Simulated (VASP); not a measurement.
SrTl:

```xyz
2
Lattice="4.0320 0.0000 0.0000 0.0000 4.0320 0.0000 0.0000 0.0000 4.0320" Properties=species:S:1:pos:R:3 pbc="T T T"
Sr    0.0000    0.0000    0.0000
Tl    2.0160    2.0160    2.0160
```

- Program: VASP 6.6.1
- Task: relaxation of cell and atoms
- Functional: PBE
- Potentials or basis: VASP PAW PBE potentials, release 64 (Sr_sv, Tl_d)
- Cutoff: 600 eV
- k mesh: 10 × 10 × 10
- Occupations: gaussian, width 0.1 eV
- Spin: no spin polarisation

At the start: pressure 1.8 GPa; volume 32.77 Å³/atom.

Task: How do energy, volume and symmetry change on relaxing?

Result: Over 3 steps the energy falls by 11.2 meV/atom and the volume is 34.88 Å³/atom (+6.4 %); space group Pm-3m (No. 221, to 0.05 Å).

The path:
| step | energy change (eV) | largest force (eV/Å) | pressure (GPa) | volume (Å³) |
| --- | --- | --- | --- | --- |
| 1 | 0.0000 | 0.0000 | 1.82 | 65.55 |
| 2 | -0.0220 | 0.0000 | 0.22 | 69.15 |
| 3 | -0.0223 | 0.0000 | -0.01 | 69.76 |

Final structure:
```yaml
crystal:
  lattice:
    - [4.11655, 0.00000, 0.00000]
    - [0.00000, 4.11655, 0.00000]
    - [0.00000, 0.00000, 4.11655]
  atoms:
    - { symbol: Sr, position: [0.00000, 0.00000, 0.00000] }
    - { symbol: Tl, position: [0.50000, 0.50000, 0.50000] }
```

The PBE cell relaxation behind this (2 atoms in its input) took 66 s of wall time on one MPI rank of Intel Xeon Platinum 8488C (Sapphire Rapids). The command was `mpirun -np 1 vasp_std > vasp.out`. The host was shared with other jobs.
